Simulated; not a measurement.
A run of the program is set up as follows.

File input.yaml:

```yaml
crystal:
  lattice:
    - [0.0, 2.269, 2.269]
    - [2.269, 0.0, 2.269]
    - [2.269, 2.269, 0.0]
  atoms:
    - { symbol: P, position: [0.75, 0.75, 0.75] }
    - { symbol: B, position: [0.0, 0.0, 0.0] }
kpoints:
  mp_grid: { grid: [10, 10, 10] }
  band_path:
    path:
      - [0.0, 0.0, 0.0]
      - [0.5, 0.0, 0.5]
      - [0.5, 0.25, 0.75]
      - [0.375, 0.375, 0.75]
      - [0.0, 0.0, 0.0]
      - [0.5, 0.5, 0.5]
      - [0.625, 0.25, 0.625]
      - [0.5, 0.25, 0.75]
    npoints: 12
scf:
  occupations: { method: fermi_dirac, width: 0.05 }
hamiltonian:
  xc: r2scan
  pseudopotentials: { kind: all_electron, lapw: { basis_error: 0.001 } }
output:
  forces: true
  stress: true
  eigenvalues: true
```

Potentials or basis: all-electron LAPW, scalar-relativistic.

Command:

```bash
$ dft run input.yaml --threads 1 --pin off --max-ram 3072MiB --backend cpu --events-out ev --progress --plain --runs-dir out
```

Task: What does it give for the band gap on the k mesh?

Result: 1.42 eV, indirect (least direct gap 3.60 eV).

Task: What does it give for the pressure?

Result: -0.2 GPa.

Levels at the corners of the path, in eV from the valence-band top:
```csv
point,band 6,band 7,band 8,band 9,band 10,band 11,band 12,band 13
Γ,-16.28,0.00,0.00,0.00,3.60,3.60,3.60,7.97
X,-11.12,-9.14,-4.36,-4.36,1.50,1.89,12.95,12.95
W,-10.84,-8.62,-5.94,-5.73,5.75,7.16,7.78,7.88
K,-11.14,-8.70,-6.51,-3.71,2.38,6.42,10.35,11.31
Γ,-16.28,0.00,0.00,0.00,3.60,3.60,3.60,7.97
L,-12.79,-9.51,-1.87,-1.87,4.10,4.98,4.98,10.90
U,-11.14,-8.70,-6.51,-3.71,2.38,6.42,10.35,11.31
W,-10.84,-8.62,-5.94,-5.73,5.75,7.16,7.78,7.88
```

r2SCAN opens gaps a little over a GGA but as a rule still falls short of measured ones.

The r2SCAN band structure behind this (2 atoms in its input) took 9.5 s (wall time) on one thread of Arm Neoverse V1, with a peak memory of 0.25 GiB. The host was shared with other jobs. The program was a development build.
